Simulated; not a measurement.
Input file:

```yaml
crystal:
  lattice:
    - [4.4904269507, 0.0, 0.0]
    - [-2.2452134753, 3.8888238131, 0.0]
    - [0.0, 0.0, 5.1543353129]
  atoms:
    - { symbol: Sr, position: [0.33333333, 0.66666667, -0.0357799169] }
    - { symbol: Al, position: [0.0, 0.0, 0.4402847768] }
    - { symbol: Ge, position: [0.66666667, 0.33333333, 0.5880248266] }
    - { symbol: H, position: [0.0, 0.0, 0.1366683135] }
basis:
  ecutwfc: 420
kpoints:
  mp_grid: { grid: [9, 9, 8] }
hamiltonian:
  xc: pbesol
scf:
  occupations: { method: gaussian, width: 0.05 }
output:
  forces: true
  stress: true
  eigenvalues: true
```

It can be run as
```bash
dft run input.yaml --threads 1 --pin off --backend cpu --events-out ev --progress --plain --runs-dir out  # memory cap (--max-ram) not shown
```

Computed with an electronic-structure code, DFT PBEsol, scalar-relativistic, plane waves, PAW.

From the run's log, abridged (iterations and final results):

```
SCF iter   1: F=—  HF=-8287.500616 eV  |F-HF|=—  |Δ(HF+E_count)|=         —  Δρ=4.16e-3  dr2=1.98e-2  ethr=1.77e-3  ⟨swp⟩=7.8  Hψ=9179  notcnv=0
SCF iter   2: F=—  HF=-8287.497080 eV  |F-HF|=—  |Δ(HF+E_count)|=   3.54e-3  Δρ=2.22e-3  dr2=6.74e-3  ethr=7.06e-5  ⟨swp⟩=2.0  Hψ=2369  notcnv=0
SCF iter   3: F=—  HF=-8287.495599 eV  |F-HF|=—  |Δ(HF+E_count)|=   1.48e-3  Δρ=3.48e-4  dr2=1.51e-4  ethr=2.41e-5  ⟨swp⟩=2.0  Hψ=1862  notcnv=0
SCF iter   4: F=—  HF=-8287.495595 eV  |F-HF|=—  |Δ(HF+E_count)|=   3.89e-6  Δρ=1.29e-4  dr2=2.29e-5  ethr=5.38e-7  ⟨swp⟩=2.1  Hψ=1996  notcnv=0
SCF iter   5: F=—  HF=-8287.495547 eV  |F-HF|=—  |Δ(HF+E_count)|=   4.81e-5  Δρ=4.32e-5  dr2=2.83e-6  ethr=8.17e-8  ⟨swp⟩=2.1  Hψ=1863  notcnv=0
SCF iter   6: F=—  HF=-8287.495547 eV  |F-HF|=—  |Δ(HF+E_count)|=   3.64e-7  Δρ=1.17e-5  dr2=1.74e-7  ethr=1.01e-8  ⟨swp⟩=2.9  Hψ=2526  notcnv=0
SCF iter   7: F=-8287.495547 eV  HF=-8287.495547 eV  |F-HF|=2.44e-8  |Δ(HF+E_count)|=   2.46e-8  Δρ=3.32e-6  dr2=1.05e-8  ethr=3.57e-10  ⟨swp⟩=6.8  Hψ=7344  notcnv=0
SCF 1 converged in 7 iterations: F = -8287.495547 eV  dr2 = 1.05e-8
SCF converged after 7 iterations
Free energy (F): -8287.495547 eV
Harris-Foulkes:  -8287.495547 eV  (|F-HF|=2.44e-8)
Internal energy: -8287.495547 eV  (E = F + TS)
E sigma→0 (E₀):  -8287.495547 eV
Fermi energy:    6.331953 eV
--- Per-component energies (eV) ---
  E_band       = -278.916949
  E_kinetic    = 388.559409
  E_local      = -3485.506897  (includes V_loc(G=0)·N_el)
  E_nonlocal   = 633.812075
  E_hartree    = 1403.446262
  E_xc         = -292.701258
  E_vxc        = -264.119886  (∫ρ·V_xc dr)
  E_paw        = -5078.359620  (= ΣΔE_a)
  E_vpaw       = -358.548006  (= ΣTr[D̂ρ^β])
  E_aug_tail   = -0.000956  (compensation charges beyond the density's cutoff)
  E_ewald      = -1857.815984
  E_core_change = 1.071423  (= ΣΔE_core)
  E_smearing   =  0.000000  (= −TS)
--- Forces (eV/Å), atoms counted from 1 ---
  atom   1  Sr     0.00000000     0.00000000     0.14893291
  atom   2  Al     0.00000000     0.00000000     1.80126336
  atom   3  Ge     0.00000000     0.00000000    -0.44840745
  atom   4  H      0.00000000     0.00000000    -1.50181912
--- Stress (GPa, compression-positive) ---
       -7.676900       0.000000       0.000000
        0.000000      -7.676900       0.000000
        0.000000       0.000000      -0.407566
  P = ⅓ Tr σ = -5.2538 GPa (-52.538 kbar)
--- Band table (eV; the first three rows and the last of 81) ---
  k-point 0: bands = ["-29.4077", "-17.4548", "-17.4548", "-17.4220", "-17.4220", "-17.4123", "-11.4738", "-11.3708", "-11.3708", "-3.0304", "1.1460", "4.6945", "5.6327", "5.6327", "7.2325", "9.0504", "9.0504", "9.8349"]
  k-point 1: bands = ["-29.4076", "-17.4548", "-17.4548", "-17.4221", "-17.4221", "-17.4123", "-11.4781", "-11.3706", "-11.3706", "-2.9730", "0.9791", "4.8450", "5.6781", "5.6781", "7.2533", "8.7502", "8.7502", "9.6801"]
  k-point 2: bands = ["-29.4075", "-17.4548", "-17.4548", "-17.4221", "-17.4221", "-17.4122", "-11.4884", "-11.3700", "-11.3700", "-2.8213", "0.5962", "5.2103", "5.7986", "5.7986", "7.2363", "8.3206", "8.3206", "9.3181"]
  k-point 80: bands = ["-29.4014", "-17.4540", "-17.4535", "-17.4228", "-17.4222", "-17.4108", "-11.4659", "-11.4528", "-11.4488", "-1.3821", "-0.0212", "2.6081", "3.6956", "4.8920", "7.7529", "9.4642", "9.9677", "10.7770"]
```

The run converged.

Run time: the PBEsol single point behind this (4 atoms in its input) took 10 s on one thread (processor not recorded). The program was a development build.
